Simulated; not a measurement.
# Ge2Mo: structures and pressure

Level of theory: DFT PBE, scalar-relativistic, plane waves, PAW. All cells share a 420 eV cutoff and Γ-centred k meshes spaced at most 0.3 Å⁻¹ (0.19 for metals, 2π included).

These are static lattice energies at zero pressure. Larger cells and other orderings weren't all tried, so the list isn't exhaustive. The k mesh leaves about 4 meV/atom of noise in metals.  Against the elements the lowest lies at -0.16 eV/atom.

4 of the 5 relaxed structures, chosen for unlike contacts. Contacts of a pair count up to 1.25 times its shortest distance.

```
cell  type or group                            contacts  shortest Ge–Mo (Å)  V (Å³/atom)  gap on mesh (eV)  ΔE (meV/atom)
   A       fluorite           Ge: 6 Ge + 4 Mo; Mo: 8 Ge                2.64        18.87              0.00            634
   B       I4_1/amd   Ge: 10 Ge + 3 Mo; Mo: 6 Ge + 4 Mo                2.52        18.94              0.00            483
   C   MoSi2 (C11b)   Ge: 9 Ge + 5 Mo; Mo: 10 Ge + 4 Mo                2.71        15.38              0.00             21
   D           Pnma  Ge: 5 Ge + 4.5 Mo; Mo: 9 Ge + 4 Mo                2.59        16.02              0.00              0
```

Question: With H = E + PV at fixed volumes, which structure takes over first under pressure?

Answer: Enthalpies over D in meV/atom, with 1 GPa Å³ = 6.24 meV:

```json
{"P (GPa)": "0", "C": "21", "B": "483", "A": "634"}
{"P (GPa)": "3", "C": "9", "B": "538", "A": "687"}
{"P (GPa)": "9", "C": "-15", "B": "647", "A": "794"}
```

C (MoSi2 (C11b)) is the only denser one, so it alone can cross, at 21 / (6.24 × 0.65) = 5.2 GPa. This holds only while the pressure stays small beside the bulk moduli; compression, and phases that weren't computed, would shift it.

Cost: 10 of the runs behind this took 1.4 s to 7.1 min of wall time each (median 37 s), on 1 to 4 threads of various Arm Neoverse and Intel Xeon processors (where recorded). Launch command of the longest: `dft run input.yaml --threads 1 --pin off --max-ram 2560MiB --backend cpu --events-out ev --progress --plain --runs-dir out`. Some hosts were shared, and the program was a development build.
